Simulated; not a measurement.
## Band structure of Rb2S

```yaml
crystal:
  lattice:
    - [0.00000, 3.88866, 3.88866]
    - [3.88866, 0.00000, 3.88866]
    - [3.88866, 3.88866, 0.00000]
  atoms:
    - { symbol: Rb, position: [0.75000, 0.75000, 0.75000] }
    - { symbol: Rb, position: [0.25000, 0.25000, 0.25000] }
    - { symbol: S, position: [0.00000, 0.00000, 0.00000] }
```

Atoms are numbered in the order listed.

The cell is the one relaxed in the Materials Project (mp-8041), not relaxed further here; entries there can be hypothetical.

Theory: DFT, LDA, all-electron LAPW, scalar-relativistic.

Sampling and basis: a Γ-centred 6×6×6 k mesh, Fermi–Dirac smearing of 0.03 eV, basis error target 1 meV/atom, no spin polarisation.

Points in fractions of the reciprocal vectors of this cell: Γ (0, 0, 0), X (0.5, 0, 0.5), U (0.625, 0.25, 0.625), K (0.375, 0.375, 0.75), L (0.5, 0.5, 0.5), W (0.5, 0.25, 0.75). The path joins them by straight lines in the order Γ–X–U–K–Γ–L–W–X; legs that retrace an earlier one aren't tabulated. Energies are in eV from the top of the valence band.

Is there a gap, and where are the band edges?

1.72 eV, indirect from X (0.5, 0, 0.5) to Γ.

List the levels between -20 and 6 eV at the symmetry points.


Γ: -10.42 (×3), -10.03 (×3), -9.62, -0.39 (×3), 1.72, 4.52 (×2)
X: -10.96, -10.53 (×2), -9.97 (×2), -9.92, -9.11, -0.83, 0.00 (×2), 3.02, 4.52, 5.52, 5.62
U: -10.92, -10.50, -10.46, -10.06, -10.04, -9.93, -9.09, -0.60, -0.18, -0.05, 3.15, 4.68, 5.37, 5.90
K: -10.92, -10.50, -10.46, -10.06, -10.04, -9.93, -9.09, -0.60, -0.18, -0.05, 3.15, 4.68, 5.37, 5.90
L: -10.66, -10.29, -10.26 (×2), -10.24 (×2), -9.10, -0.54, -0.17 (×2), 3.89, 4.45, 5.17 (×2)
W: -10.93, -10.58, -10.26 (×2), -9.94 (×2), -9.09, -0.41 (×2), -0.01, 3.15, 4.89 (×2)

Kohn–Sham gaps of semilocal functionals usually fall short of measured ones.

Time and hardware: the run behind this (3 atoms in its input) took 12 s of wall time on one thread (processor not recorded). The program was a development build.
